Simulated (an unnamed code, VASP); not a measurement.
One calculation of Fe, two programs

File INCAR:

```
SYSTEM = Fe
PREC     = Accurate       ! precision mode
ENCUT    = 520            ! plane-wave cutoff, eV
EDIFF    = 1E-6           ! SCF threshold, eV
ISMEAR   = 0              ! smearing method
SIGMA    = 0.15           ! smearing width, eV
LREAL    = .False.        ! projectors in reciprocal space
LASPH    = .True.         ! aspherical terms in the spheres
NELM     = 100            ! most SCF steps
ALGO     = Normal         ! electronic algorithm
ISIF     = 2              ! what is computed and relaxed
LWAVE    = .False.        ! write WAVECAR
LCHARG   = .False.        ! write CHGCAR
GGA      = PS             ! functional
NBANDS   = 15             ! bands
```

Contents of KPOINTS:

```
Automatic mesh
0
Gamma
  33 33 18
  0 0 0
```

Contents of POSCAR:

```
Fe
1.0
    2.4976408179      0.0000000000      0.0000000000
   -1.2488204090      2.1630203979      0.0000000000
    0.0000000000      0.0000000000      3.6332051408
Fe
2
Direct
    0.3333333333      0.6666666667      0.2500000000
    0.6666666667      0.3333333333      0.7500000000
```

Input for the unnamed code:

```yaml
crystal:
  lattice:
    - [2.4976408179, 0.0, 0.0]
    - [-1.248820409, 2.1630203979, 0.0]
    - [0.0, 0.0, 3.6332051408]
  atoms:
    - { symbol: Fe, position: [0.3333333333, 0.6666666667, 0.25] }
    - { symbol: Fe, position: [0.6666666667, 0.3333333333, 0.75] }
basis:
  ecutwfc: 420
kpoints:
  mp_grid: { grid: [33, 33, 18] }
hamiltonian:
  xc: pbesol
scf:
  occupations: { method: gaussian, width: 0.15 }
output:
  forces: true
  stress: true
  eigenvalues: true
```

Alike in both runs: task single point; functional PBEsol; k mesh 33 × 33 × 18; occupations gaussian, width 0.15 eV; no spin polarisation.

|  | VASP | unnamed code |
| --- | --- | --- |
| version | VASP 6.6.1 | unnamed code |
| potentials or method | VASP PAW PBE potentials, release 64 (Fe) | scalar-relativistic, plane waves, PAW |
| plane-wave cutoff (eV) | 520 | 420 |
| valence electrons in the cell | 16 | 32 |

```tsv
	VASP	unnamed code	unnamed code less VASP
gap on the k mesh at the Fermi level (eV)	none	none	-
pressure (GPa)	2.5	3.0	+0.54
largest component of the traceless stress (GPa)	24.85	25.74	+0.889
```

A gap of «none» marks a metal or a gap that the smearing closes. The two sets of potentials don't hold the same shells in valence.

Caveats: the PAW data sets were made with another functional, which shifts forces and pressure a little (VASP); the run has no spin polarisation. Spin polarisation is off, so any magnetic state and its effect on volume and gap are missing.
